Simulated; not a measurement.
The system is TlBr.

```xyz
2
Lattice="3.9800 0.0000 0.0000 0.0000 3.9800 0.0000 0.0000 0.0000 3.9800" Properties=species:S:1:pos:R:3 pbc="T T T"
Tl    0.0000    0.0000    0.0000
Br    1.9900    1.9900    1.9900
```

```yaml
Program: an electronic-structure code
Task: relaxation of cell and atoms
Functional: LDA
Potentials_or_basis: all-electron LAPW, scalar-relativistic
Basis_error_allowed: 0.001 eV/atom
k_mesh: 7 × 7 × 7
Occupations: fermi-dirac, width 0.05 eV
Spin: no spin polarisation
```

At the start: volume 31.52 Å³/atom.

Problem. Where does the relaxation end?

Solution. Over 5 steps the energy falls by 30.8 meV/atom and the volume is 28.32 Å³/atom (-10.1 %); space group Pm-3m (No. 221, to 0.05 Å).

Step by step:
| step | energy change (eV) | largest force (eV/Å) | volume (Å³) |
| --- | --- | --- | --- |
| 1 | 0.0000 | 0.0000 | 63.04 |
| 2 | -0.0527 | 0.0000 | 58.89 |
| 3 | -0.0609 | 0.0000 | 56.01 |
| 4 | -0.0616 | 0.0000 | 56.65 |
| 5 | -0.0616 | 0.0000 | 56.65 |

Final structure:
```cif
data_structure
_symmetry_space_group_name_H-M 'P 1'
_symmetry_Int_Tables_number 1
_cell_length_a 3.8405
_cell_length_b 3.8405
_cell_length_c 3.8405
_cell_angle_alpha 90.000
_cell_angle_beta 90.000
_cell_angle_gamma 90.000
_cell_volume 56.65
loop_
_atom_site_label
_atom_site_type_symbol
_atom_site_fract_x
_atom_site_fract_y
_atom_site_fract_z
_atom_site_occupancy
Tl1 Tl 0.00000 0.00000 0.00000 1
Br1 Br 0.50000 0.50000 0.50000 1
```

Caveat: the volume moved by -10 % from the deposited cell, more than functionals usually miss.

The LDA cell relaxation behind this (2 atoms in its input) took 39 s on one thread of Intel Xeon at 2.5 GHz (Skylake/Cascade Lake), with a peak memory of 0.31 GiB. The command was `dft run input.yaml --threads 1 --pin off --max-ram 3072MiB --backend cpu --events-out ev --progress --plain --runs-dir out`. The host was shared with other jobs. The program was a development build.
